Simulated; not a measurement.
TaCuN2: the effect of strain

TaCuN2:

```
Ta Cu N
1.0
     1.56800    0.90529    5.58016
    -1.56800    0.90529    5.58016
     0.00000   -1.81057    5.58016
Ta Cu N
1 1 2
Direct
  0.50000 0.50000 0.50000
  0.00000 0.00000 0.00000
  0.88100 0.88100 0.88100
  0.11900 0.11900 0.11900
```

Alike in all runs:

| Property | Result |
| --- | --- |
| Program | unnamed code |
| Task | single point |
| Functional | PBEsol |
| Potentials or basis | built-in PAW |
| Cutoff | 420 eV (not typed: the program's choice for these potentials) |
| k mesh | 8 × 8 × 8 |
| Occupations | fermi-dirac, width 0.05 eV |
| Spin | no spin polarisation |
| Kind of strain | uniaxial |

```tsv
strain	gap on the mesh (eV)	pressure (GPa)	largest force (eV/Å)
-0.04	0.69	26.4	6.88
-0.02	0.83	21.7	6.67
-0.01	?	?	?
0	0.90	17.6	6.41
0.01	0.88	15.7	6.26
0.02	0.87	13.8	6.10
0.04	0.83	10.5	5.75
```

**Question.** What does the run with strain -0.01 give?

**Answer.** gap on the mesh 0.89 eV; pressure 19.6 GPa; largest force 6.55 eV/Å.

Worked out: A parabola through the other rows of the gap on the mesh, of slope 3.14 eV per unit of strain there, gives 0.86 eV, against the run's 0.89. A parabola through the other rows of the pressure, of slope -209 GPa per unit of strain there, gives 19.6 GPa, against the run's 19.6. A parabola through the other rows of the largest force, of slope -13 eV/Å per unit of strain there, gives 6.54 eV/Å, against the run's 6.55.

Caveats: spin-orbit coupling is left out, which moves the levels of the heavy elements; the PAW data sets come from PBE, with cores solved anew for the run's functional, which leaves a small shift of forces and pressure; forces of over 1 eV/Å show positions far from the minimum, so gaps and moduli don't describe the material at rest.

A k mesh can miss the band edges.

Timing: 7 timed runs behind this (PBEsol single point; inputs of 4 atoms) took 1.2 to 1.6 s of wall time each (median 1.3 s), on 2 threads of Intel Xeon 6975P-C (Granite Rapids). Launch command: `dft run input.yaml --threads 2 --pin off --max-ram 5632MiB --backend cpu --events-out ev --progress --plain --runs-dir out`. The hosts were shared, so the times are rough. The program was a development build.
